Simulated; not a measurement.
Runs of the program on B2W. Symmetry: P6/mmm, No. 191, hexagonal system. Conventional cell: a = 3.020 Å, b = 3.020 Å, c = 3.050 Å, α = 90.00°, β = 90.00°, γ = 120.00°. Around W (site symmetry 6/mmm) lie 12 B at 2.32 Å. B (site symmetry -6m2) is surrounded by 3 B at 1.74 Å.

```tsv
level	gap on the mesh (eV)	pressure (GPa)	relaxed volume (Å³/atom)
revPBE	none	0.0	(a)
BLYP	none	0.0	9.20
PBE	none	0.0	8.86
LDA	none	0.0	8.51
PBEsol	none	0.0	8.67
RPBE	none	0.0	(b)
```

Alike in all rows: task relaxation of cell and atoms; potentials or basis built-in PAW; no spin polarisation; cell relaxed; k mesh 10 × 10 × 9; cutoff (eV) 420; smearing fermi-dirac 0.05 eV.

Problem. Fill in the values left out.

Solution. (a) 8.95; (b) 8.98.

Caveats: the plane-wave basis is chosen anew once the cell has moved, so the energies of steps on either side of that aren't comparable; the PAW data sets come from PBE, with cores solved anew for the run's functional, which leaves a small shift of forces and pressure (some runs).

A k mesh can miss the band edges, and the runs leave out spin-orbit coupling on W.

A gap of «none» marks a metal or a gap under the smearing width.

Time and hardware: 6 timed runs behind this (inputs of 3 atoms) took 7.4 to 9.6 s of wall time each (median 8 s), on 2 threads of Arm Neoverse V2. For example: LDA cell relaxation, 7.4 s; BLYP cell relaxation, 9.6 s. Each time covers all that its run computed. The hosts were shared with other jobs. The program was a development build.
